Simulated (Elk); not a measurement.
Pr: computed DOS

```xyz
4
Lattice="3.6725 0.0000 0.0000 -1.8363 3.1805 0.0000 0.0000 0.0000 11.8354" Properties=species:S:1:pos:R:3 pbc="T T T"
Pr    0.0000    0.0000    0.0000
Pr    0.0000    0.0000    5.9177
Pr    0.0000    2.1203    8.8765
Pr    1.8363    1.0602    2.9588
```

The conventional cell has a = 3.673 Å, b = 3.673 Å, c = 11.835 Å, α = 90.00°, β = 90.00°, γ = 120.00°. Pr (atom 1) is surrounded by 12 Pr at 3.64 to 3.67 Å. Around Pr (atom 3) lie 12 Pr at 3.64 to 3.67 Å.

The cell comes from COD entry 9008527, which wasn't checked; take it as a given geometry.

Where the f shell is localised, expect the real compound to differ from this run without U.

Runs of this kind can end on a higher state of the open shell or of the magnetic order, so this needn't be the ground state of the method.

Spin–orbit coupling is left out, though it moves levels of the heavy atoms by tenths of an eV or more.

All numbers below come from DFT, PBE, all-electron APW+lo, Dirac cores, scalar-relativistic bands in Elk 11.2.3 with local patches.

The runs use a Γ-centred 9×9×3 k mesh, Fermi–Dirac smearing of 0.0544 eV, R·Kmax = 8 on the mean sphere radius, lmax = 10, spin-polarised from start moments Pr1 up, Pr2 up, Pr3 up, Pr4 up, ending with a cell moment of 11.23 μB; no run of a second program bears this one out, and levels, gaps and moments can depend on Elk's basis and start.

States per eV and cell, averaged over 0.6 eV, from -3.8 to 1.2 eV, with energies (bin centres) from the Fermi level; empty bins are left out. The partial columns, the largest 5 alone, are parts inside the muffin-tin spheres by angular momentum, or the part between the spheres (interstitial), summed over atoms of an element and both spins.

```csv
E (eV),spin-up,spin-down,Pr f,interstitial,Pr d,Pr p,Pr s
-3.6,0.07,0.00,0.00,0.05,0.00,0.00,0.02
-3.0,0.21,0.04,0.00,0.18,0.00,0.01,0.05
-2.4,0.47,0.17,0.00,0.46,0.03,0.02,0.12
-1.9,2.20,0.36,0.05,1.63,0.53,0.07,0.28
-1.3,3.57,1.73,0.28,3.08,1.45,0.13,0.35
-0.7,5.33,3.23,2.32,3.71,2.08,0.19,0.26
-0.1,21.28,3.06,18.09,3.78,2.10,0.24,0.12
0.5,21.25,3.71,19.52,3.22,1.87,0.28,0.07
1.0,9.00,9.28,12.39,3.19,2.35,0.29,0.06
```

Problem. Which of the resolved shells contributes most within 0.3 eV of the Fermi level?

Solution. Pr f, with 77 % of all states there; Pr d follows with 8 %.

Problem. Where is the centre of the filled Pr f states between -15 eV and the top of the filled states?

Solution. -0.30 eV from the Fermi level.

Timing: the Elk run behind this (4 atoms in its input) took 42 min on one thread of Arm Neoverse N1. Launch command: `OMP_NUM_THREADS=1 elk`. The host was shared with other jobs, which can slow a run.
